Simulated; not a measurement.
## PbFCl-type ZrSiS

Level of theory: DFT, HSE06, scalar-relativistic, no spin polarisation; plane waves to 420 eV with PAW datasets, Γ-centred 6×6×4 mesh, 0.05 eV Gaussian smearing. The datasets are the program's generated set soft_2.

```xyz
6
Lattice="3.5457 0.0000 0.0000 0.0000 3.5457 0.0000 0.0000 0.0000 8.0496" Properties=species:S:1:pos:R:3 pbc="T T T"
Zr    1.7729    0.0000    2.1760
Zr    0.0000    1.7729    5.8736
Si    0.0000    0.0000    0.0000
Si    1.7729    1.7729    0.0000
S     1.7729    0.0000    5.0074
S     0.0000    1.7729    3.0422
```

The start was a prototype's sites filled with these elements; the Crystallography Open Database holds the compound in this structure.

The volume is at zero pressure for this level.

- Space group: P4/nmm (No. 129)
- Volume: 16.87 Å³/atom
- Pressure derivative B0′: 5.0

Q: Fill in the band gap (HSE06).

A: zero (semimetal).

Q: What does HSE06 give for the bulk modulus (Birch–Murnaghan)?

A: 139 GPa.

**The experiment.** The Crystallography Open Database holds a cell as deposited of tetragonal ZrSiS (space group P4/nmm), temperature not stated (1964): a, c = 3.544, 8.055 Å, 16.86 Å³/atom.

“Probing lattice dynamics and electron-phonon coupling in topological nodal-line semimetal ZrSiS”, 2017, arxiv:1712.08568 reports, for a bulk crystal of ZrSiS: bulk modulus 141 ± 4.5 GPa.

**Comparison.** The computed cell (3.546, 8.050 Å, 16.87 Å³/atom) differs from the database's by +0.0 % in volume, about +0.0 % in length. Agreement this close is partly luck: the calculation is for a static lattice, the crystal has zero-point motion and thermal expansion. Against the measured bulk modulus of ZrSiS, 141 GPa (“Probing lattice dynamics and electron-phonon coupling in topological nodal-line semimetal ZrSiS”, 2017, arxiv:1712.08568), the calculated 139 GPa is off by -1.6 %.

Pressures of hybrids are less tightly converged. For a metal under a hybrid functional this mesh is coarse.

Wall-clock times with 6 atoms in the input, where recorded: HSE06 fixed-volume relaxation (4 runs), 1.7 to 2.5 min each; HSE06 single point, 5.2 min. They ran on 8 threads of Intel Xeon Platinum 8488C (Sapphire Rapids). Launch command: `dft run input.yaml --threads 8 --pin off --max-ram 14336MiB --backend cpu --events-out ev --progress --plain --runs-dir out`. The times give a sense of scale, and aren't a controlled comparison. The hosts were shared, so the times are rough. The program was a development build.
